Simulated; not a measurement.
# WO2: how settings move the results

One table from this session's results is given with a row withheld; the runs are named, their logs left out.

Computed with an electronic-structure code (DFT PBE, scalar-relativistic, plane waves, PAW, unless a step's input says otherwise).

1 further run of the same task is left out (set aside as unsound or not needed).

## Starting point

Symmetry: P4_2/mnm, No. 136, tetragonal system. The conventional cell has a = 4.860 Å, b = 4.860 Å, c = 2.770 Å, α = 90.00°, β = 90.00°, γ = 90.00°. W (site symmetry mmm) is surrounded by 6 O at 1.95 to 2.06 Å. O (site symmetry m2m) is surrounded by 3 W at 1.95 to 2.06 Å.

Structure file:

```cif
data_structure
_symmetry_space_group_name_H-M 'P4_2/mnm'
_symmetry_Int_Tables_number 136
_cell_length_a 4.8600
_cell_length_b 4.8600
_cell_length_c 2.7700
_cell_angle_alpha 90.000
_cell_angle_beta 90.000
_cell_angle_gamma 90.000
_cell_volume 65.43
loop_
_atom_site_label
_atom_site_type_symbol
_atom_site_symmetry_multiplicity
_atom_site_Wyckoff_symbol
_atom_site_fract_x
_atom_site_fract_y
_atom_site_fract_z
_atom_site_occupancy
W1 W 2 a 0.00000 0.00000 0.00000 1
O1 O 4 f 0.30000 0.30000 0.00000 1
```

The structure comes from the Crystallography Open Database; it is used as listed.

## The base input

input.yaml

```yaml
crystal:
  lattice:
    - [4.86, 0.0, 0.0]
    - [0.0, 4.86, 0.0]
    - [0.0, 0.0, 2.77]
  atoms:
    - { symbol: W, position: [0.0, 0.0, 0.0] }
    - { symbol: W, position: [0.5, 0.5, 0.5] }
    - { symbol: O, position: [0.3, 0.3, 0.0] }
    - { symbol: O, position: [0.2, 0.8, 0.5] }
    - { symbol: O, position: [0.7, 0.7, 0.0] }
    - { symbol: O, position: [0.8, 0.2, 0.5] }
basis:
  ecutwfc: 420
kpoints:
  mp_grid: { grid: [8, 8, 12] }
hamiltonian:
  xc: pbe
scf:
  occupations: { method: gaussian, width: 0.1 }
output:
  forces: true
  stress: true
  eigenvalues: true
  populations: true
```

It was run beforehand and gave: -3839.9214 eV/atom at zero smearing, pressure 20.66 GPa, largest force 3.620 eV/Å, no gap on the mesh, in 6 SCF cycles and 12 s.

The first run:

input.yaml

```yaml
crystal:
  lattice:
    - [4.86, 0.0, 0.0]
    - [0.0, 4.86, 0.0]
    - [0.0, 0.0, 2.77]
  atoms:
    - { symbol: W, position: [0.0, 0.0, 0.0] }
    - { symbol: W, position: [0.5, 0.5, 0.5] }
    - { symbol: O, position: [0.3, 0.3, 0.0] }
    - { symbol: O, position: [0.2, 0.8, 0.5] }
    - { symbol: O, position: [0.7, 0.7, 0.0] }
    - { symbol: O, position: [0.8, 0.2, 0.5] }
basis:
  ecutwfc: 250
kpoints:
  mp_grid: { grid: [8, 8, 12] }
hamiltonian:
  xc: pbe
scf:
  occupations: { method: gaussian, width: 0.1 }
output:
  forces: true
  stress: true
  eigenvalues: true
relax:
  adjacent_minimum: "off"
  f_tol: 0.01
  max_steps: 60
  cell: { stress_tol: 0.05 }
```

Launch:

```console
> dft run input.yaml --threads 1 --pin off --max-ram 2560MiB --backend cpu --events-out ev --progress --plain --runs-dir out
```

Among the steps run: Relaxing with cutoff 250 eV; Relaxing with cutoff 350 eV; Relaxation, cutoff: 520 eV; Relaxation, cutoff: 650 eV.

One table of the session follows, with a row left open; its other results are not shown here.

It belongs to the step «The sweep of the cutoff of a full relaxation side by side». 

| cutoff | a (Å) |
| --- | --- |
| 250 | 4.974 |
| 350 | ? |
| 420 | 4.995 |
| 520 | 4.995 |
| 650 | 4.995 |

**Question.** Estimate the row for cutoff = 350.

Worked estimate for «a (Å)». A straight line through the neighbours (250, 4.974) and (420, 4.995) gives 4.974 + (4.995 − 4.974) × (350 − 250) / (420 − 250) = 4.986; a parabola fitted to 3 rows on both sides gives 4.990.

As computed: a (Å): 4.994. In «a (Å)» the line misses by -0.008 and the parabola by -0.004.

To keep in mind: The settings are coarse, so take the values as rough. Spin polarisation is off in the runs that give these values; a magnetic solution could lie lower. Warnings in the runs' records: cutoff below recommended.

Wall times with 6 atoms in the input, where recorded: PBE single point, 12 s; PBE cell relaxation (4 runs), 1.7 to 2.5 min each. They ran on one thread of Intel Xeon Platinum 8259CL (Skylake/Cascade Lake). The times give a sense of scale, and aren't a controlled comparison. The hosts were shared, so the times are rough. The program was a development build.
